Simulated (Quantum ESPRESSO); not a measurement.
SnS:

```
CELL_PARAMETERS angstrom
2.07400 -5.74000 0.00000
2.07400 5.74000 0.00000
0.00000 0.00000 4.17700
ATOMIC_POSITIONS crystal
Sn 0.12000 0.88000 0.75000
Sn 0.88000 0.12000 0.25000
S 0.34900 0.65100 0.75000
S 0.65100 0.34900 0.25000
```

Measurements of this composition are mostly on another form, of space group No. 62.

```yaml
Program: Quantum ESPRESSO 7.5
Task: phonons
Functional: PW91
Potentials_or_basis: SG15 PBE 1.2
Cutoff: 952 eV
Density_cutoff: 3810 eV
k_mesh: 2 × 2 × 2, shifted
Occupations: fermi-dirac, width 0.05 eV
Spin: no spin polarisation
Mixing_beta: 0.5
Most_SCF_iterations: 120
SCF_threshold: 8e-10 Ry
```

The cell and the atoms were relaxed first, to 24.31 Å³/atom (a = 6.460 Å, b = 6.460 Å, c = 3.754 Å, α = 90.00°, β = 90.00°, γ = 141.64°), and the response was taken there.

```
Sn S
1.0
     2.12267   -6.10166    0.00000
     2.12267    6.10166    0.00000
     0.00000    0.00000    3.75432
Sn S
2 2
Cartesian
  2.1227 4.4037 2.8157
  2.1227 -4.4037 0.9386
  2.1227 1.6899 2.8157
  2.1227 -1.6899 0.9386
```

The first run showed a gap, so the response started from a second, tighter run with fixed occupations.

Q: Where do the zone-centre optical modes lie?

A: B2g at 37 cm⁻¹ (Raman); B1g at 51 cm⁻¹ (Raman); Ag at 91 cm⁻¹ (Raman); B2u at 108 cm⁻¹ (IR); B1u at 122 cm⁻¹ (IR); B1g at 144 cm⁻¹ (Raman); B2g at 160 cm⁻¹ (Raman); B3u at 190 cm⁻¹ (IR); Ag at 225 cm⁻¹ (Raman). Polar modes are given without the macroscopic field (transverse values).

Optical modes at Γ, degenerate ones joined, polar ones without the macroscopic field:
| cm⁻¹ | components | symmetry | active in |
| --- | --- | --- | --- |
| 37 | 1 | B2g | Raman |
| 51 | 1 | B1g | Raman |
| 91 | 1 | Ag | Raman |
| 108 | 1 | B2u | IR |
| 122 | 1 | B1u | IR |
| 144 | 1 | B1g | Raman |
| 160 | 1 | B2g | Raman |
| 190 | 1 | B3u | IR |
| 225 | 1 | Ag | Raman |

Caveat: the k mesh is coarse (spacing up to 0.81 Å⁻¹), so the values aren't converged; the potentials were made for another functional, which shifts forces and pressure; before the sum rule the acoustic modes lie tens of cm⁻¹ from zero, a sign that the density grid also shifts the optical modes.

Timing: the PW91 phonon run behind this took 18 min (wall time) on one thread of Arm Neoverse V1. The host was shared, so the time is rough.
